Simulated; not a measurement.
Here is a calculation.

The input input.yaml:

```yaml
crystal:
  lattice:
    - [4.0438, 0.0, 0.0]
    - [0.0, 4.0438, 0.0]
    - [0.0, 0.0, 7.0041]
  atoms:
    - { symbol: La, position: [-0.003327, 0.504613, 0.770629] }
    - { symbol: La, position: [0.504799, -0.009921, 0.228933] }
    - { symbol: S, position: [-0.010999, 0.498045, 0.346587] }
    - { symbol: S, position: [0.498537, 0.008949, 0.643199] }
    - { symbol: F, position: [0.500166, 0.504963, -0.008548] }
    - { symbol: F, position: [0.001237, -0.000875, -0.003502] }
hamiltonian:
  xc: pbe
  pseudopotentials: { kind: paw }
kpoints:
  mp_grid: { grid: [7, 7, 4] }
scf:
  occupations: { method: fermi_dirac, width: 0.05 }
output:
  forces: true
  stress: true
  eigenvalues: true
  write_density: true
  write_potential: true
  elf: true
  volumetric_format: npy
```

Potentials or basis: built-in PAW.

Run with:

```console
$ dft run input.yaml --threads 2 --pin off --max-ram 5120MiB --backend cpu --events-out ev --progress --plain --runs-dir out
```

Question: What does it give for the band gap on the k mesh?

Answer: 1.50 eV, direct.

Question: Predict the largest force.

Answer: 0.414 eV/Å.

Question: What does it give for the pressure?

Answer: 1.0 GPa.

Forces on the atoms (eV/Å):
```
La   0.042 -0.008 -0.411
La  -0.193  0.190  0.085
S    0.224 -0.029  0.001
S   -0.035 -0.115  0.135
F   -0.032 -0.079  0.156
F   -0.007  0.041  0.033
```

Caveat: odd divisions of the mesh miss points on the zone boundary, where band edges often lie, so the gap on the mesh can be too wide; spin-orbit coupling is left out, which moves the levels of the heavy elements. A k mesh can miss the band edges.

Time and hardware: the PBE single point behind this (6 atoms in its input) took 19 s on 2 threads of AMD EPYC 7B13 (Zen 3), with a peak memory of 0.61 GiB. The host was shared, so the time is rough. The program was a development build.
